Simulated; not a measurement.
Ca2Nb2O7, one structure, two calculations

Cell: a computed structure from the Materials Project (it need not be an observed phase), taken as it stands.

```cif
data_Ca2Nb2O7
_symmetry_space_group_name_H-M 'Fd-3m:1'
_symmetry_Int_Tables_number 227
_cell_length_a 10.5834
_cell_length_b 10.5834
_cell_length_c 10.5834
_cell_angle_alpha 90.000
_cell_angle_beta 90.000
_cell_angle_gamma 90.000
loop_
_atom_site_label
_atom_site_type_symbol
_atom_site_symmetry_multiplicity
_atom_site_Wyckoff_symbol
_atom_site_fract_x
_atom_site_fract_y
_atom_site_fract_z
Ca Ca 16 d 0.3750 0.1250 0.8750
Nb Nb 16 c 0.3750 0.6250 0.8750
O9 O 8 b 0.0000 0.0000 0.5000
O11 O 48 f 0.5000 0.5000 0.8074
```

One atom of each set is listed; the run and its k-mesh use a cell of 22 atoms with edges of 7.48, 7.48, 7.48 Å.

First run. All values are calculated (DFT, PBE, plane waves and PAW, scalar-relativistic, 420 eV cutoff, Γ-centred 4×4×4 k-points, Fermi–Dirac smearing 0.02 eV), not measured.

| site | V_zz (10²¹ V/m²) | η |
| --- | --- | --- |
| Ca | -8.47 | 0.00 |
| Nb | 2.30 | 0.00 |
| O11 | 0.68 | 0.53 |

Second run. The same atoms and settings, except that the functional is r2SCAN and the cutoff is 500 eV.

Q: Given the first result, estimate the second.

A: 

```tsv
site	V_zz	η	change of V_zz
Ca	-8.64	0.00	-0.17
Nb	2.37	0.00	+0.07
O11	0.86	0.50	+0.18
```

The largest change of V_zz is on O11, from 0.68 to 0.86. In per cent, |V_zz| changes by +2 on Ca, +3 on Nb, +27 on O (all sites that start above 0.5). Sites without a gradient aren't listed.

Without spin–orbit coupling (the program notes it for Nb) the gradients can shift by some per cent, and by up to a factor of two, as the program warns.
For the first run: The largest force is 0.3 eV/Å, so the atoms aren't at the calculated equilibrium and relaxing them would move these values.
For the second run: At this cell the r2SCAN pressure is -8 GPa, so with r2SCAN the cell would shrink if it were relaxed. The entry's cell may itself be off. The largest force is 0.4 eV/Å, so the atoms aren't at the calculated equilibrium and relaxing them would move these values.

Of two timed runs behind this (inputs of 22 atoms), the shorter took 20 s of wall time and the longer 38 s, on one thread of Intel Xeon 6975P-C (Granite Rapids). Launch command: `dft run input.yaml --threads 1 --pin off --max-ram 2560MiB --backend cpu --events-out ev --progress --plain --runs-dir out`. The hosts were shared with other jobs. The program was a development build.
